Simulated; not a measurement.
Strain response of AlGaN2

The calculation used DFT r2SCAN, scalar-relativistic, plane waves, PAW. Settings: 500 eV cutoff, 12×12×6 k-mesh, Gaussian smearing of 0.02 eV, no spin polarisation.

Reference structure (relaxed):

```
CELL_PARAMETERS angstrom
3.14336 0.00000 0.00000
-1.57168 2.72223 0.00000
0.00000 0.00000 5.09305
ATOMIC_POSITIONS crystal
Al 0.00000 0.00000 0.99931
Ga 0.66667 0.33333 0.49730
N 0.66667 0.33333 0.11220
N 0.00000 0.00000 0.62758
```

Deformation: all cell vectors scaled alike, the atoms relaxed, all within the symmetry that the strain leaves. Energies are extrapolated to zero smearing. Gaps are generalised Kohn–Sham gaps over the whole zone.

```csv
strain (%),ΔE (meV/atom),a (Å),b (Å),c (Å),gap (eV)
-6.0,271.9,2.955,2.955,4.787,4.81
-4.0,113.4,3.018,3.018,4.889,4.33
-2.0,26.6,3.080,3.080,4.991,3.85
+0.0,0.0,3.143,3.143,5.093,3.39
+2.0,23.5,3.206,3.206,5.195,2.95
+4.0,88.6,3.269,3.269,5.297,2.52
+6.0,187.8,3.332,3.332,5.399,2.10
```

(1) What stiffness (1/V) d²E/dε² at zero strain does a cubic fit over all points give?

(2) How fast does the gap move with strain on either side?

## Answers

(1) A cubic fit gives (1/V) d²E/dε² = 1880 GPa at zero strain (nine times the bulk modulus at fixed shape).

(2) -230 meV per percent on the compressed side and -223 meV per percent on the stretched side; it is direct at -2.0 %, direct at zero and direct at +2.0 %.

Timing: 14 of the runs behind this (inputs of 4 atoms) took 16 to 77 s of wall time each (median 30 s), on one thread of Arm Neoverse V1. Of these: r2SCAN single point, 16 s; r2SCAN relaxation (6 runs), 50 to 77 s each. This isn't a like-for-like benchmark. The hosts were shared, so the times are rough. The program was a development build.
